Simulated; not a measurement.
The system is CdAg.

```xyz
2
Lattice="3.3300 0.0000 0.0000 0.0000 3.3300 0.0000 0.0000 0.0000 3.3300" Properties=species:S:1:pos:R:3 pbc="T T T"
Cd    1.6650    1.6650    1.6650
Ag    0.0000    0.0000    0.0000
```

| Item | Value |
| --- | --- |
| Program | unnamed code |
| Task | single point |
| Functional | PBE |
| Potentials or basis | built-in PAW |
| Cutoff | 420 eV (not typed: the program's choice for these potentials) |
| k mesh | 8 × 8 × 8 |
| Occupations | fermi-dirac, width 0.05 eV |
| Spin | no spin polarisation |

On this cell: pressure 4.5 GPa; largest force zero by symmetry; band gap on the k mesh none (metal or under the smearing width).

The same run follows on a disturbed copy (atoms moved at random, drawn with an rms of 0.05 Å):

```xyz
2
Lattice="3.3300 0.0000 0.0000 0.0000 3.3300 0.0000 0.0000 0.0000 3.3300" Properties=species:S:1:pos:R:3 pbc="T T T"
Cd    1.6626    1.6509    1.6528
Ag   -0.0366    0.0275    0.0236
```

**Question.** What does the disturbed cell give?

**Answer.** The energy (extrapolated to zero smearing) moves by +4.1 meV/atom; pressure 4.7 GPa; largest force 0.257 eV/Å; band gap on the k mesh none (metal or under the smearing width).

Forces in eV/Å, atoms in the order of the input:
```
Cd  -0.136  0.165  0.143
Ag   0.136 -0.165 -0.143
```

Stress tensor (GPa, compression positive):
```
 4.68 -0.10 -0.09
-0.10  4.66  0.11
-0.09  0.11  4.68
```

Of two timed runs behind this (PBE single point; inputs of 2 atoms), the shorter took 0.86 s of wall time and the longer 4.9 s, on 2 threads of AMD EPYC 7B13 (Zen 3). Launch command: `dft run input.yaml --threads 2 --pin off --max-ram 5120MiB --backend cpu --events-out ev --progress --plain --runs-dir out`. The hosts were shared, so the times are rough. The program was a development build.
